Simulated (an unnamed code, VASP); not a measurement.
This is a calculation of CsH for VASP 6.6.1.

The input INCAR:

```
SYSTEM = CsH
PREC = Accurate
ENCUT = 520
EDIFF = 1E-7
ISMEAR = -1
SIGMA = 0.05
LREAL = .False.
LASPH = .True.
NELM = 100
ALGO = Normal
ISIF = 2
LWAVE = .False.
LCHARG = .False.
GGA = PE
NBANDS = 12
```

KPOINTS

```
Automatic mesh
0
Gamma
  7 7 7
  0 0 0
```

POSCAR

```
CsH
1.0
    3.7404599632      0.0000000000      0.0000000000
    0.0000000000      3.7404599632      0.0000000000
    0.0000000000      0.0000000000      3.7404599632
Cs H
1 1
Direct
    0.0000000000      0.0000000000      0.0000000000
    0.5000000000      0.5000000000      0.5000000000
```

Potentials or basis: VASP PAW PBE potentials, release 64 (Cs_sv, H).

The run is started by

```sh
$ cat potpaw_PBE.64/Cs_sv/POTCAR potpaw_PBE.64/H/POTCAR > POTCAR
$ mpirun -np 1 vasp_std > vasp.out
```

Question: Set up the same calculation for the unnamed code. Potentials there: unnamed-code PAW.

Answer: As run (the cutoff follows the program's own potentials):

input.yaml

```yaml
crystal:
  lattice:
    - [3.7404599632, 0.0, 0.0]
    - [0.0, 3.7404599632, 0.0]
    - [0.0, 0.0, 3.7404599632]
  atoms:
    - { symbol: Cs, position: [0.0, 0.0, 0.0] }
    - { symbol: H, position: [0.5, 0.5, 0.5] }
hamiltonian:
  xc: pbe
  pseudopotentials: { kind: paw }
kpoints:
  mp_grid: { grid: [7, 7, 7] }
scf:
  occupations: { method: fermi_dirac, width: 0.05 }
output:
  forces: true
  stress: true
  eigenvalues: true
```

Potentials or basis: unnamed-code PAW.

Launch:

```bash
$ dft run input.yaml --threads 1 --pin off --max-ram 3584MiB --backend cpu --events-out ev --progress --plain --runs-dir out
```

Both were run:

|  | VASP | unnamed code | unnamed code less VASP |
| --- | --- | --- | --- |
| gap on the k mesh at the Fermi level (eV) | 3.18 | 3.20 | +0.025 |
| least direct gap on the mesh (eV) | 3.18 | 3.20 | +0.025 |
| pressure (GPa) | 1.4 | 1.3 | -0.07 |

With one functional, cell and mesh, what is left measures potentials, basis and numerics.

Caveats: spin-orbit coupling is left out, which moves the levels of the heavy elements; an odd mesh through Γ misses points on the zone boundary, where band edges often lie (VASP); odd divisions of the mesh miss points on the zone boundary, where band edges often lie, so the gap on the mesh can be too wide (unnamed code).

Run times:

- unnamed code: 0.86 s of wall time on 1 thread of an Intel Xeon at 2.3 GHz, started by `dft run input.yaml --threads 1 --pin off --max-ram 3584MiB --backend cpu --events-out ev --progress --plain --runs-dir out`.

Each run was timed once on a host shared with other jobs, which can slow it. A run may also have computed things that aren't shown. The unnamed code was a development build. These times show the scale of the cost.
